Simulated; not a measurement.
# Al3Cu: how settings move the results

One table from this session's results is given with a row withheld; the runs are named, their logs left out.

Method: DFT r2SCAN, scalar-relativistic, plane waves, PAW for the base; runs at other levels say so in their headings and inputs.

1 further run of the same task is left out (set aside as unsound or not needed). Runs told in other sessions of the task aren't counted.

### The structure to begin with

It takes space group P4/mmm (No. 123, tetragonal). The conventional cell has a = 2.778 Å, b = 2.778 Å, c = 7.513 Å, α = 90.00°, β = 90.00°, γ = 90.00°. Al (site symmetry 4/mmm) is surrounded by 12 Al at 2.78 to 2.85 Å. Al (site symmetry 4mm) is surrounded by 4 Cu at 2.60 Å and 8 Al at 2.78 to 2.85 Å. Cu (site symmetry 4/mmm) has 8 Al at 2.60 Å and 4 Cu at 2.78 Å in its first shell of neighbours.

Structure file:

```cif
data_structure
_symmetry_space_group_name_H-M 'P4/mmm'
_symmetry_Int_Tables_number 123
_cell_length_a 2.7784
_cell_length_b 2.7784
_cell_length_c 7.5134
_cell_angle_alpha 90.000
_cell_angle_beta 90.000
_cell_angle_gamma 90.000
_cell_volume 58.00
loop_
_atom_site_label
_atom_site_type_symbol
_atom_site_symmetry_multiplicity
_atom_site_Wyckoff_symbol
_atom_site_fract_x
_atom_site_fract_y
_atom_site_fract_z
_atom_site_occupancy
Al1 Al 1 b 0.00000 0.00000 0.50000 1
Al2 Al 2 h 0.50000 0.50000 0.22612 1
Cu1 Cu 1 a 0.00000 0.00000 0.00000 1
```

Source of the structure: the Materials Project (structure only). It is taken as it stands there.

### The base input

Contents of input.yaml:

```yaml
crystal:
  lattice:
    - [2.7784054294, 0.0, 0.0]
    - [0.0, 2.7784054294, 0.0]
    - [0.0, 0.0, 7.51340341]
  atoms:
    - { symbol: Al, position: [0.0, 0.0, 0.5] }
    - { symbol: Al, position: [0.5, 0.5, 0.22611551] }
    - { symbol: Al, position: [0.5, 0.5, 0.77388449] }
    - { symbol: Cu, position: [0.0, 0.0, 0.0] }
basis:
  ecutwfc: 500
kpoints:
  mp_grid: { grid: [16, 16, 6] }
hamiltonian:
  xc: r2scan
scf:
  occupations: { method: gaussian, width: 0.1 }
output:
  forces: true
  stress: true
  eigenvalues: true
  populations: true
  write_density: true
  write_potential: true
  elf: true
  volumetric_format: npy
```

It was run beforehand and gave: -2063.2062 eV/atom at zero smearing, pressure 0.49 GPa, largest force 0.154 eV/Å, no gap on the mesh, in 9 SCF cycles and 68 s.

The first run:

Contents of input.yaml:

```yaml
crystal:
  lattice:
    - [2.7784054294, 0.0, 0.0]
    - [0.0, 2.7784054294, 0.0]
    - [0.0, 0.0, 7.51340341]
  atoms:
    - { symbol: Al, position: [0.0, 0.0, 0.5] }
    - { symbol: Al, position: [0.5, 0.5, 0.22611551] }
    - { symbol: Al, position: [0.5, 0.5, 0.77388449] }
    - { symbol: Cu, position: [0.0, 0.0, 0.0] }
basis:
  ecutwfc: 420
kpoints:
  mp_grid: { grid: [16, 16, 6] }
hamiltonian:
  xc: lda
scf:
  occupations: { method: gaussian, width: 0.1 }
output:
  forces: true
  stress: true
  eigenvalues: true
relax:
  adjacent_minimum: "off"
  f_tol: 0.01
  max_steps: 60
  cell: { stress_tol: 0.05 }
```

Run with:

```sh
$ dft run input.yaml --threads 1 --pin off --max-ram 2560MiB --backend cpu --events-out ev --progress --plain --runs-dir out
```

Steps of the session up to this table: Relaxing with functional LDA; Relaxation, functional: PBEsol; Relaxing with functional PBE; Relaxation, functional: r2SCAN.

One of the session's tables, all rows but one given; the rest of the session is left out.

It belongs to the step «The sweep of the functional of a full relaxation side by side». 

| functional | a (Å) | c (Å) | volume (Å³/atom) |
| --- | --- | --- | --- |
| LDA | 2.755 | 7.530 | 14.29 |
| PBEsol | 2.780 | 7.603 | 14.69 |
| PBE | ? | ? | ? |
| r2SCAN | 2.774 | 7.592 | 14.60 |

**Question.** Estimate the row for PBE.

The run gave: a (Å): 2.803; c (Å): 7.676; volume (Å³/atom): 15.08. In the column «a (Å)» it is the highest.

Wall times with 4 atoms in the input, where recorded: r2SCAN single point, 36 s; PBEsol cell relaxation, 1.9 min; PBE cell relaxation, 2.3 min; LDA cell relaxation, 2.5 min; r2SCAN cell relaxation, 4 min. They ran on one thread of Arm Neoverse V1 or Intel Xeon at 2.5 GHz (Skylake/Cascade Lake). This isn't a like-for-like benchmark. The hosts were shared, so the times are rough. The program was a development build.
